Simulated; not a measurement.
**Rb2NiO2: which magnetic order is lowest?**

```
CELL_PARAMETERS angstrom
-4.16600 4.16600 13.14600
2.08300 -2.08300 6.57300
2.08300 2.08300 -6.57300
ATOMIC_POSITIONS crystal
Rb 0.17255 0.34510 0.00000
Rb 0.32745 0.65490 0.00000
Ni 0.00000 0.00000 0.00000
O 0.06365 0.12730 0.00000
O 0.43635 0.87270 0.00000
Rb 0.67255 0.34510 0.00000
Rb 0.82745 0.65490 0.00000
Ni 0.50000 0.00000 0.00000
O 0.56365 0.12730 0.00000
O 0.93635 0.87270 0.00000
```

All energies were calculated with an electronic-structure code (r2SCAN; 500 eV; 4×8×8 Γ-centred mesh; fermi-dirac occupations of width 0.050 eV). The atoms are fixed and numbered as listed; spin is collinear, without spin-orbit coupling.

The cycle has several fixed points for this cell. Moments (μB):

| state | Ni3 | Ni8 | other atoms together | size of the net moment a cell |
| --- | --- | --- | --- | --- |
| A | 0.00 | 0.00 | 0.00 | 0.00 |
| B | 1.27 | 1.27 | 1.18 | 4.00 |
| C | 1.27 | -1.27 | 0.00 | 0.00 |

Site moments are taken in small spheres that don't touch (radius about 0.4 of the atom's shortest bond), so those of the magnetic atoms read low, and they needn't add up to the net moment. State A was run without spin polarisation.

**Question.** What is the order in energy at zero smearing?

**Answer.** State C (antiparallel, compensated) comes first by a margin too small to trust; B (parallel moments) lies 1.0 meV above it, A (without moments) lies 231 meV above it, all counted an atom of the cell. The two lowest differ by only 4.8 meV for each atom with a column above, which mesh or functional could overturn.

**Question.** Which states have a gap on the mesh, and what pressure does each exert on this cell?

**Answer.** A: no gap, -0.1 GPa; B: gap 1.79 eV, 0.2 GPa; C: gap 2.04 eV, 0.2 GPa (positive in compression).

**Question.** How much does the cell gain by forming moments?

**Answer.** 231 meV an atom of the cell, or 1156 meV for each Ni atom, against state A, which has none. A run without spin would miss this and give wrong energies and forces. That state isn't the paramagnet, which keeps its moments, so this is no ordering energy.

The cell is that of a Crystallography Open Database entry, unchanged but doubled along one cell vector so that moments can oppose.

Caveats: only orders that fit this cell and collinear spins were tried, so the true order may need a larger cell or canted moments; atoms and cell are not relaxed, and each state would relax in its own way; semilocal functionals without U often misplace the states of 3d oxides, halides and chalcogenides; the k mesh is coarse, so differences of a few meV are uncertain where a state is a metal; one start a pattern, so a lower state of the same pattern may exist.
